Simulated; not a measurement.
**CrCuO₂: reading a single point**

```yaml
crystal:
  lattice:
    - [2.94746, 0.00000, 0.00000]
    - [-1.47373, 2.55258, 0.00000]
    - [0.00000, 0.00000, 11.29828]
  atoms:
    - { symbol: Cu, position: [0.33330, 0.66670, 0.25000] }
    - { symbol: Cu, position: [0.66660, 0.33330, 0.75000] }
    - { symbol: O, position: [0.33330, 0.66670, 0.08810] }
    - { symbol: O, position: [0.66660, 0.33330, 0.58810] }
    - { symbol: O, position: [0.33330, 0.66670, 0.41190] }
    - { symbol: O, position: [0.66670, 0.33340, 0.91190] }
    - { symbol: Cr, position: [0.00000, 0.00000, 0.00000] }
    - { symbol: Cr, position: [0.00000, 0.00000, 0.50000] }
```

Method: PBE, with U_eff = 3.31 eV on Cr d, U_eff = 2.85 eV on Cu d (all-electron-ortho-atomic projectors), collinear spin; PAW, plane waves to 420 eV, 9×9×2 Γ-centred mesh, fermi-dirac occupations (width 0.0165 eV), atoms fixed.

Magnetic state (reached from a saved solution, and it need not be the lowest): Cr7 down, Cr8 up.

**Question.** What do density and ELF say about some of the short contacts?

**Answer.** Cu–O at 1.83 Å: least valence density 0.86 e/Å³ and ELF 0.24 there. O–Cr at 1.97 Å: least valence density 0.63 e/Å³ and ELF 0.13 there. Both are smooth PAW fields, read partly inside the augmentation spheres.

**Question.** Which orbitals make up the band edges?

**Answer.** Within 0.7 eV of the edges, the states project mainly on Cu d (51 %), O p (23 %) and Cr d (13 %) below the gap and on Cr d (47 %) and Cu s (13 %) above it.

**Question.** Is there a gap, and of what kind?

**Answer.** The gap is 2.24 eV, indirect or between spins (the least direct gap found is 2.90 eV).

**Question.** How large are the moments?

**Answer.** Cr7 -2.86, Cr8 +2.86 μB of spin moment in Bader basins; net size 0.00 μB a cell.

**Question.** Is the cell too large or too small?

**Answer.** The pressure is 13.0 GPa (compression positive), so with the atoms held at these fractions the cell would first expand. The principal stresses 12.1, 12.1, 14.8 GPa differ, so its shape would change too.

Origin: a database entry at a rescaled volume. Caveats: atoms or cell far from equilibrium.

Time and hardware: the run behind this (8 atoms in its input) took 3.6 min on one thread (processor not recorded). The program was a development build.
